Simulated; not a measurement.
Crystal: LuAs.

```xyz
2
Lattice="0.0000 2.8382 2.8382 2.8382 0.0000 2.8382 2.8382 2.8382 0.0000" Properties=species:S:1:pos:R:3 pbc="T T T"
Lu    2.8382    2.8382    2.8382
As    0.0000    0.0000    0.0000
```

The cell is a database's computed one.

Program: an electronic-structure code. Alike in all runs: potentials or basis built-in PAW; cell as given; cutoff (eV) 420. Hardware: 2 threads of Arm Neoverse V1, with other jobs on the host.

Problem. Order these runs on this cell by their wall time, lowest first.
A. task band structure; level PBE; spin SOC, no magnetisation; k mesh 6 × 6 × 6; smearing fermi-dirac 0.05 eV; points for each segment of the path 14
B. task band structure; level LDA; spin off; k mesh 8 × 8 × 8; smearing fermi-dirac 0.05 eV; points for each segment of the path 14
C. task single point; level PBE; spin off; k mesh 8 × 8 × 8; smearing gaussian 0.029 eV

Solution. C (1.2 s), B (4.3 s), A (23 s).
